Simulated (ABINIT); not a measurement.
# MoS2: single point with LDA

**The experiment to reproduce.**

From “Multiwavelength excitation Raman Scattering Analysis of bulk and 2 dimensional MoS2: Vibrational properties of atomically thin MoS2 layers”, 2015, arxiv:1506.03228, for a bulk crystal of MoS2 at 300 K: band gap 1.3 eV (indirect).

Crystal: MoS2.

```
Mo S
1.0
     3.16900    0.00000    0.00000
    -1.58450    2.74443    0.00000
     0.00000    0.00000   12.32400
Mo S
2 4
Direct
  0.66667 0.33333 0.75000
  0.33333 0.66667 0.25000
  0.66667 0.33333 0.37700
  0.33333 0.66667 0.87700
  0.66667 0.33333 0.12300
  0.33333 0.66667 0.62300
```

- Program: ABINIT 10.8.3 (patched build)
- Task: single point
- Functional: LDA
- Potentials or basis: PseudoDojo NC SR LDA v0.4.1 standard
- Cutoff: 952 eV
- k mesh: 8 × 8 × 2
- Occupations: fermi-dirac, width 0.05 eV
- Spin: no spin polarisation

The pressure is -5.9 GPa and the largest force is 0.471 eV/Å. The band gap on the k mesh is 0.91 eV, indirect (least direct gap 1.93 eV) and the valence electrons inside the program's atomic spheres are Mo 10.50; S 3.92.

Forces on the atoms (eV/Å):
```
Mo   0.000  0.000  0.000
Mo   0.000  0.000  0.000
S    0.000  0.000 -0.471
S    0.000  0.000 -0.471
S    0.000  0.000  0.471
S    0.000  0.000  0.471
```

Stress tensor (GPa, compression positive):
```
-6.01  0.00  0.00
 0.00 -6.01  0.00
 0.00  0.00 -5.57
```

Levels at points of the mesh, in eV from the valence-band top:
```
           k point  band 23  band 24  band 25  band 26  band 27  band 28  band 29  band 30
(0.00, 0.00, 0.00)    -2.14    -1.20    -1.16     0.00     2.08     2.09     2.13     2.15
(0.50, 0.00, 0.00)    -1.72    -1.52    -1.42    -1.29     1.57     1.62     1.95     2.23
(0.00, 0.00, 0.50)    -2.16    -2.16    -0.27    -0.27     2.09     2.09     2.09     2.18
(0.50, 0.00, 0.50)    -1.62    -1.62    -1.35    -1.35     1.59     1.59     2.11     2.11
```

It took 40 s on 4 MPI ranks on Intel(R) Xeon(R) 6975P-C (Granite Rapids), on a shared host, peak memory 0.36 GiB a rank.

Against the measured gap of MoS2, 1.3 eV (indirect; 300 K; “Multiwavelength excitation Raman Scattering Analysis of bulk and 2 dimensional MoS2: Vibrational properties of atomically thin MoS2 layers”, 2015, arxiv:1506.03228), the calculated 0.91 eV is off by -0.39 eV. Spin-orbit coupling on Mo is left out. The value is that of LDA on a finite k mesh, which can miss the band edges, without temperature or zero-point motion. Semilocal functionals fall short of measured gaps as a rule.
